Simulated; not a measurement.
**NbSb₂: a workflow**

**The experiment.** The Crystallography Open Database holds a measured cell of monoclinic NbSb2 (space group C2/m) at 130 K (1994, doi:10.1107/S0108270193010996): axes, shortest first, 3.630, 8.315, 10.218 Å, 22.25 Å³/atom.

Method: r²SCAN, scalar-relativistic; no spin polarisation; PAW, 500 eV, 8×8×4 k-mesh, Gaussian smearing of 0.05 eV. The datasets are the program's generated set soft_2.

The chain of runs began from a measured cell (COD), expanded in volume.

Starting cell, 1 % over the database's volume:

```
Nb Sb
1.0
     5.12597   -1.82103    0.00000
     5.12597    1.82103    0.00000
    -4.17509    0.00000    7.22274
Nb Sb
2 4
Direct
  0.15220 0.15220 0.19040
  0.84780 0.84780 0.80960
  0.40520 0.40520 0.11280
  0.59480 0.59480 0.88720
  0.85260 0.85260 0.46540
  0.14740 0.14740 0.53460
```

The runs in order:

```tsv
run	level	k-mesh	kind	V (Å³/atom)	P (GPa)	E − E(final) (meV/atom)	gap on the mesh (eV)
1	PBE, 420 eV	6×6×4	cell and atoms relaxed	23.08	0.0	–	metal
2	r²SCAN	8×8×4	shape and atoms relaxed, volume fixed	23.08	-0.7	0.4	metal
3	r²SCAN	8×8×4	shape and atoms relaxed, volume fixed	22.97	-0.3	0.0	metal
4	r²SCAN	8×8×4	shape and atoms relaxed, volume fixed	22.91	0.0	0.0	metal
```

Cell and atoms are those of this level's equilibrium.

The final structure (symmetry read at 0.01 Å). The structure is monoclinic, space group C2/m (No. 12). Conventional cell: a = 10.282 Å, b = 3.679 Å, c = 8.401 Å, α = 90.00°, β = 120.11°, γ = 90.00°. Nb (site symmetry m) has 8 Sb at 2.85 to 3.00 Å and 1 Nb at 3.16 Å as nearest neighbours. Around Sb (site symmetry m) lie 5 Nb at 2.93 to 3.00 Å and 3 Sb at 3.29 to 3.32 Å. Sb (site symmetry m) is surrounded by 3 Sb at 2.81 to 3.05 Å and 3 Nb at 2.85 to 2.91 Å. (Neighbours are counted to 15 % beyond the shortest distance.)

| atom | site | symmetry | x | y | z |
| --- | --- | --- | --- | --- | --- |
| Nb | 4i | m | 0.6518 | 0.5000 | 0.1907 |
| Sb | 4i | m | 0.9046 | 0.5000 | 0.1093 |
| Sb | 4i | m | 0.8511 | 0.0000 | 0.4643 |

- At the final geometry the gap, band path included, is zero (metallic).
- The equation of state gives B0 = 101 GPa and B0′ = 4.6.
- Against the elements' standard states, run alike and uncorrected, the formation energy is -0.32 eV/atom.
- The runs in the table took roughly 8 core-minutes.

**Comparison.** The computed cell (3.679, 8.401, 10.282 Å, 22.91 Å³/atom) differs from the database's by +3.0 % in volume, about +1.0 % in length. The static lattice lacks zero-point motion and thermal expansion, so this level's own overestimate is larger than the figure.

No spin–orbit coupling, a notable omission for heavy elements.
